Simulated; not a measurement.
## Debugging a calculation of Sc₂Al

The input below was meant for crystalline Sc₂Al, with PBEsol, plane waves and PAW.

```yaml
crystal:
  lattice:
    - [2.5890574231, 0.0, 0.0]
    - [-1.2945287115, 2.2421895003, 0.0]
    - [0.0, 0.0, 3.260482053]
  atoms:
    - { symbol: Sc, position: [0.0, 0.0, 0.0] }
    - { symbol: Sc, position: [0.0, 0.0, 0.5] }
    - { symbol: Sc, position: [0.3333333333, 0.6666666667, 0.75] }
    - { symbol: Sc, position: [0.6666666667, 0.3333333333, 0.25] }
    - { symbol: Al, position: [0.3333333333, 0.6666666667, 0.25] }
    - { symbol: Al, position: [0.6666666667, 0.3333333333, 0.75] }
basis:
  ecutwfc: 420
kpoints:
  mp_grid: { grid: [12, 12, 6] }
hamiltonian:
  xc: pbesol
scf:
  occupations: { method: gaussian, width: 0.1 }
  max_iter: 50
output:
  forces: true
  stress: true
  eigenvalues: true
```

Command:

```bash
dft run input.yaml --threads 1 --pin off --max-ram 2560MiB --backend cpu --events-out ev --progress --plain --runs-dir out
```

The program printed (HF is the Harris–Foulkes energy, dr2 the density residual in eV):

```text
Pseudopotential: Sc, paw, valence charge 11, recommended cutoff 420 eV (normal)
Pseudopotential: Al, paw, valence charge 3, recommended cutoff 420 eV (normal)
Crystal: 6 atoms, lattice volume = 18.928 Å³
Basis set: ecut = 420 eV, 377 PW (Γ), exchange–correlation on 36×36×48 points (8 copies of the dense FFT grid, shifted against one another)
Bands: 31, of which v1, the nominal top of the filled ones, is band 25 counted from 1 (24 counted from 0)
Symmetry: 24 space group operations
Space group: P63/mmc (ITA 194), of the structure as read, at distance tolerance 2.7e-5 Å
k-points: 76 of 864
PAW frozen core: Sc, regenerated for the run's functional, and the local potential with it (the file was generated under x = pbe(κ = 0.804, μ = 0.2195), c = pbe(β = 0.0667))
PAW frozen core: Al, regenerated for the run's functional, and the local potential with it (the file was generated under x = pbe(κ = 0.804, μ = 0.2195), c = pbe(β = 0.0667))
Initial density: superposition of atomic densities, corrected by the library's trained network
SCF iter   1: HF=-9272.408767 eV  Δρ=6.35e-1  dr2=4.75e1
SCF iter   2: HF=-9273.754499 eV  Δρ=1.67e-1  dr2=2.41e0
SCF iter   3: HF=-9273.822730 eV  Δρ=1.42e-1  dr2=3.59e0
SCF iter   4: HF=-9272.977048 eV  Δρ=2.41e-2  dr2=2.04e-2
   ...
SCF iter   7: HF=-9272.979625 eV  Δρ=2.59e-4  dr2=9.30e-6
SCF iter   8: HF=-9272.979626 eV  Δρ=4.48e-5  dr2=2.79e-7
SCF iter   9: F=-9272.979628 eV  HF=-9272.979628 eV  Δρ=2.90e-6  dr2=8.46e-10
SCF 1 converged in 9 iterations: F = -9272.979628 eV  dr2 = 8.46e-10
SCF converged after 9 iterations
Free energy (F): -9272.979628 eV
E sigma→0 (E₀):  -9272.973738 eV
Entropy (-TS):   -0.011781 eV (-1.963 meV/atom)
Fermi energy:    61.530390 eV
--- Forces (eV/Å), atoms counted from 1 ---
  atom   1  Sc     0.00000000     0.00000000    -0.00000000
  atom   2  Sc     0.00000000     0.00000000     0.00000000
  atom   3  Sc     0.00000000    -0.00000000     0.00000000
  atom   4  Sc    -0.00000000     0.00000000     0.00000000
  atom   5  Al    -0.00000000     0.00000000     0.00000000
  atom   6  Al     0.00000000    -0.00000000     0.00000000
--- Stress (GPa, compression-positive) ---
     3432.700388      -0.000000       0.000000
       -0.000000    3432.700388       0.000000
        0.000000       0.000000    3206.747688
  P = ⅓ Tr σ = 3357.3828 GPa (33573.828 kbar)
```

Question: Which fault does the input hold?
A. Lattice vectors converted from bohr twice
B. No empty bands beside a smearing
C. Fixed occupations on a metal
D. One k-point for a metal
E. Too few SCF iterations allowed

Answer: A. Every length is 0.529 of its true value, so the cell is crushed to 15 % of its volume. The cure is the vectors in angstrom.

Mended input, as a difference (which also takes the iteration limit of the reference run):

```diff
 crystal:
   lattice:
-    - [2.5890574231, 0.0, 0.0]
-    - [-1.2945287115, 2.2421895003, 0.0]
-    - [0.0, 0.0, 3.260482053]
+    - [4.8926114005, 0.0, 0.0]
+    - [-2.4463057002, 4.2371257637, 0.0]
+    - [0.0, 0.0, 6.16142057]
 scf:
-  max_iter: 50
```

With the mended input the run converges and gives a pressure of -2.06 GPa, no gap. The faulty run's energy lay 37.28 eV per atom higher.

Time of the mended run: 19 s on 1 thread of Intel(R) Xeon(R) Platinum 8259CL CPU @ 2.50GHz (Skylake/Cascade Lake), with other jobs on the host, peak memory 0.54 GiB.